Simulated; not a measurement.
The elements of this relaxed crystal are hidden behind letters.

```
lattice vectors (Å)
   3.1683    0.0000    0.0000
   0.0000    3.1683    0.0000
   0.0000    0.0000    4.4630
fractional positions
X 0.5000 0.5000 0.5000
Z 0.0000 0.0000 0.0000
Q 0.5000 0.0000 0.7383
Q 0.0000 0.5000 0.2617
```

The calculation used DFT PBE, scalar-relativistic, plane waves, PAW. Cutoff 420 eV, Γ-centred 8×8×6 mesh (4-atom cell), Gaussian smearing of 0.02 eV, no spin polarisation.

| Property | Result |
| --- | --- |
| Space group | P-4m2 (No. 115) |
| Conventional cell | a = 3.168 Å, c = 4.463 Å |
| Volume per atom | 11.20 Å³ |
| Density | 4.62 g/cm³ |
| Energy over the elements | −0.890 eV/atom |
| Gap on the 8×8×6 mesh of the 4-atom cell | 2.65 eV |

Energies are uncorrected and count from the elements' standard states at the same level.

Problem. X is a p-block element of period 3, Z is a p-block element of period 4 and Q is a p-block element of period 2. Which elements are they?

Solution. X = Al, Z = Ga, Q = N, so the formula is AlGaN2. Density times volume gives a mean mass of 4.62 × 11.20/1.6605 = 31.2 u per atom, and this set has 31.2 u. Al is surrounded by 4 N at 1.91 Å; around Ga lie 4 N at 1.97 Å; N is surrounded by 2 Al at 1.91 Å and 2 Ga at 1.97 Å. Other sets within the hints have nearly the same mass, so mass alone doesn't settle it; this one was computed.

Kohn–Sham gaps at this level usually fall short of measured ones. A structure relaxed within its symmetry needn't be a true minimum.

Wall time of the runs with 4 atoms in the input, where recorded: PBE single point, 1.1 s; PBE cell relaxation (2 runs), 7.7 to 11 s each. They ran on one thread of Intel Xeon 6975P-C (Granite Rapids). Launch command: `dft run input.yaml --threads 1 --pin off --max-ram 2560MiB --backend cpu --events-out ev --progress --plain --runs-dir out`. This isn't a like-for-like benchmark. The hosts were shared with other jobs. The program was a development build.
